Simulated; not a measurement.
Method: DFT PBE, scalar-relativistic, plane waves, PAW.

Structure of Nb₂N:

```
CELL_PARAMETERS angstrom
3.14171 0.00000 0.00000
-1.57085 2.72080 0.00000
0.00000 0.00000 4.84528
ATOMIC_POSITIONS crystal
Nb 0.66667 0.33333 0.25352
Nb 0.33333 0.66667 0.74648
N 0.00000 0.00000 0.50000
```

Cutoff 420 eV; k points 18×18×10 on the computed 3-atom cell (Γ-centred); Gaussian smearing, width 0.10 eV; no spin polarisation.

Levels along Γ–M–K–Γ–A–L–H–A | L–M | H–K, in eV from the Fermi level, sorted by energy at each point. Points in fractions of the primitive reciprocal vectors: Γ (0.000 0.000 0.000), M (0.500 0.000 0.000), K (0.333 0.333 0.000), A (0.000 0.000 0.500), L (0.500 0.000 0.500), H (0.333 0.333 0.500).
```tsv
point	k (1/Å, with 2π)	band 13	band 14	band 15	band 16	band 17	band 18	band 19
Γ	0.000	-3.29	-0.42	-0.34	-0.34	0.11	0.11	0.69
-	0.165	-3.07	-0.88	-0.45	-0.27	-0.12	0.03	1.23
-	0.330	-2.69	-1.68	-0.88	-0.25	0.13	0.24	1.48
-	0.495	-2.72	-2.07	-1.29	-0.16	0.64	0.79	1.75
-	0.660	-3.20	-2.08	-1.38	0.18	1.26	1.50	1.98
-	0.825	-3.61	-2.06	-1.22	0.72	1.85	2.16	2.25
-	0.990	-3.87	-2.02	-0.99	1.31	1.96	2.74	2.88
M	1.155	-3.96	-2.00	-0.88	1.62	1.96	3.12	3.12
-	1.250	-3.92	-2.02	-0.95	1.61	1.90	3.02	3.37
-	1.345	-3.79	-2.08	-1.15	1.57	1.83	2.91	3.44
-	1.440	-3.60	-2.17	-1.42	1.51	1.82	2.75	3.25
-	1.536	-3.35	-2.28	-1.70	1.45	1.89	2.55	3.05
-	1.631	-3.11	-2.37	-1.95	1.42	1.93	2.40	2.89
-	1.726	-2.93	-2.39	-2.15	1.45	1.79	2.48	2.78
K	1.821	-2.88	-2.29	-2.29	1.59	1.59	2.58	2.85
-	2.012	-2.91	-2.54	-2.04	1.30	2.13	2.35	2.53
-	2.202	-2.85	-2.80	-1.83	1.01	1.77	2.54	2.64
-	2.393	-2.88	-2.66	-1.66	0.46	1.20	2.26	2.47
-	2.583	-2.58	-2.46	-1.43	-0.12	0.67	1.31	2.23
-	2.774	-2.58	-1.92	-0.98	-0.36	0.24	0.44	1.85
-	2.964	-3.01	-1.01	-0.51	-0.21	-0.16	0.03	1.37
Γ	3.155	-3.29	-0.42	-0.34	-0.34	0.11	0.11	0.69
-	3.247	-3.24	-0.51	-0.40	-0.40	0.16	0.16	0.79
-	3.340	-3.12	-0.72	-0.54	-0.54	0.32	0.32	1.02
-	3.433	-2.93	-0.95	-0.71	-0.71	0.57	0.57	1.28
-	3.525	-2.69	-1.18	-0.87	-0.87	0.90	0.90	1.53
-	3.618	-2.42	-1.40	-0.99	-0.99	1.26	1.26	1.72
-	3.710	-2.14	-1.62	-1.07	-1.07	1.60	1.60	1.85
A	3.803	-1.94	-1.80	-1.10	-1.10	1.77	1.77	1.89
-	3.968	-1.99	-1.87	-1.23	-0.99	1.47	1.65	1.95
-	4.133	-2.35	-1.80	-1.53	-0.69	1.40	1.50	1.54
-	4.298	-2.60	-2.15	-1.46	-0.25	1.12	1.48	1.51
-	4.463	-2.65	-2.41	-1.34	0.21	0.79	1.60	1.71
-	4.628	-2.77	-2.16	-1.26	0.52	0.56	1.89	2.02
-	4.793	-2.86	-1.73	-1.25	0.38	0.71	2.32	2.39
L	4.958	-2.89	-1.52	-1.28	0.35	0.75	2.45	2.81
-	5.053	-2.82	-1.53	-1.23	-0.02	1.16	2.33	2.65
-	5.148	-2.62	-1.57	-1.10	-0.49	1.68	2.04	2.38
-	5.243	-2.33	-1.62	-0.92	-0.89	1.69	1.84	2.40
-	5.339	-1.98	-1.68	-1.18	-0.72	1.34	1.53	2.81
-	5.434	-1.75	-1.65	-1.33	-0.47	1.00	1.16	3.18
-	5.529	-1.81	-1.44	-1.38	-0.10	0.68	0.80	3.47
H	5.624	-1.84	-1.38	-1.38	0.29	0.49	0.49	3.67
-	5.815	-1.81	-1.50	-1.46	-0.16	0.18	1.55	3.23
-	6.005	-2.04	-1.70	-1.56	-0.44	0.29	1.84	3.16
-	6.196	-2.32	-2.00	-1.64	-0.42	0.69	1.31	3.00
-	6.386	-2.48	-2.09	-1.66	-0.34	0.91	1.18	2.39
-	6.577	-2.40	-1.73	-1.72	-0.60	1.10	1.44	1.97
-	6.767	-2.04	-1.85	-1.28	-0.96	1.46	1.56	2.02
A	6.958	-1.94	-1.80	-1.10	-1.10	1.77	1.77	1.89
L	6.958	-2.89	-1.52	-1.28	0.35	0.75	2.45	2.81
-	7.050	-2.96	-1.55	-1.26	0.44	0.80	2.45	2.81
-	7.143	-3.13	-1.63	-1.20	0.67	0.93	2.45	2.82
-	7.235	-3.36	-1.72	-1.12	0.98	1.12	2.48	2.86
-	7.328	-3.59	-1.82	-1.03	1.31	1.33	2.58	2.93
-	7.421	-3.79	-1.92	-0.95	1.50	1.63	2.76	3.01
-	7.513	-3.92	-1.98	-0.90	1.59	1.86	3.00	3.09
M	7.606	-3.96	-2.00	-0.88	1.62	1.96	3.12	3.12
H	7.606	-1.84	-1.38	-1.38	0.29	0.49	0.49	3.67
-	7.699	-1.92	-1.44	-1.44	0.42	0.56	0.56	3.62
-	7.791	-2.12	-1.60	-1.60	0.74	0.75	0.75	3.49
-	7.884	-2.35	-1.80	-1.80	0.98	0.98	1.17	3.31
-	7.976	-2.57	-1.99	-1.99	1.22	1.22	1.64	3.14
-	8.069	-2.73	-2.15	-2.15	1.41	1.41	2.08	2.99
-	8.162	-2.84	-2.26	-2.26	1.54	1.54	2.43	2.89
K	8.254	-2.88	-2.29	-2.29	1.59	1.59	2.58	2.85
```

Spin polarisation was left out, and a magnetic state may lie lower.

Time and hardware: a run of the PBE single point behind this (3 atoms in its input) took 78 s on one thread of Intel Xeon at 2.7 GHz, with a peak memory of 0.8 GiB. The command was `dft run input.yaml --threads 1 --pin off --max-ram 2560MiB --backend cpu --events-out ev --progress --plain --runs-dir out`. The host was shared, so the time is rough. The program was a development build.
